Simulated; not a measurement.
## Si: energy above lowest point and pressure as volume scale varies

Results calculated with an electronic-structure code, not measured. Free energy against uniform scaling of the volume at fixed shape and fractions; periodic cell, basis, potentials, k mesh and filling as listed.

The cell before it is scaled or strained (space group P6_3/mmc, No. 194):
```
cell vectors (Å)
   2.4440     0.0000     0.0000
  -1.2220     2.1166     0.0000
   0.0000     0.0000     4.1520
atoms (fractions of the cell vectors)
Si  0.33333  0.66667  0.25000
Si  0.66667  0.33333  0.75000
```

Settings of every row: functional PBE; dispersion none; potentials PAW; wave cutoff 500 eV; density cutoff 2000 eV; k mesh 13x13x7; k shift 0x0x0; occupations methfessel paxton; smearing width 0.3 eV; spin none; SCF threshold exponent -6.

Limits: all rows lie far from zero pressure; coarse k mesh, up to 40 meV an atom off; minimum outside the range; stress loosely converged; wide smearing.

| row | volume scale | V (Å³/atom) | energy above lowest point (meV/atom) | pressure (GPa) |
| --- | --- | --- | --- | --- |
| 1 | 0.94 | 10.095 | 405.1 | 69.39 |
| 2 | 0.96 | 10.31 | 317 | 62.16 |
| 3 | 0.98 | 10.524 | ? | ? |
| 4 | 1 | 10.739 | 167.8 | 49.58 |
| 5 | 1.02 | 10.954 | 105 | 44.11 |
| 6 | 1.04 | 11.169 | 49.3 | 39.11 |
| 7 | 1.06 | 11.383 | 0 | 34.54 |

Question: what energy above lowest point and pressure should row 3 give?

Worked fit of energy above lowest point. Take u = (V_r/V)^(2/3) − 1 with V_r = 10.847 Å³ an atom, which is twice the finite (Eulerian) strain; such expansions in the strain, on which the Birch-Murnaghan equation of state is built, carry the rest volume and the bulk modulus. The shown rows have u = 0.04906, 0.03443, 0.00669, -0.00652, -0.01931, -0.03164. Least squares give energy above lowest point = 135.36 + 4755 × u + 15140 × u² meV/atom; a straight line predicts inner rows, each left out in turn, worse (root mean square 9.5 against 0.093 meV/atom). The rows lie off it by 0.0, 0.0, 0.0, 0.0, 0.1, -0.1. The withheld row has u = 0.02036, so the fit gives 135.36 + 4755 × (0.02036) + 15140 × (0.02036)² = 238.4 meV/atom.

The calculation gave 238.2 meV/atom. The fit lies 0.2 meV/atom (0.049 % of the column's range) above it; its largest miss of a shown row is 0.1 meV/atom.

Worked fit of pressure. Take u = (V_r/V)^(2/3) − 1 with V_r = 10.847 Å³ an atom, which is twice the finite (Eulerian) strain; such expansions in the strain, on which the Birch-Murnaghan equation of state is built, carry the rest volume and the bulk modulus. The shown rows have u = 0.04906, 0.03443, 0.00669, -0.00652, -0.01931, -0.03164. Least squares give pressure = 46.77 + 415.43 × u + 927 × u² GPa; a straight line predicts inner rows, each left out in turn, worse (root mean square 0.59 against 0.019 GPa). The rows lie off it by 0.01, -0.01, -0.01, 0.01, 0.02, -0.01. The withheld row has u = 0.02036, so the fit gives 46.77 + 415.43 × (0.02036) + 927 × (0.02036)² = 55.61 GPa.

The calculation gave 55.58 GPa. The fit lies 0.03 GPa (0.086 % of the column's range) above it; its largest miss of a shown row is 0.02 GPa.

Run times: 7 timed runs behind this (inputs of 2 atoms) took 1.1 to 1.2 s of wall time each (median 1.1 s), on one thread of Arm Neoverse V2. The hosts were shared with other jobs. The program was a development build.
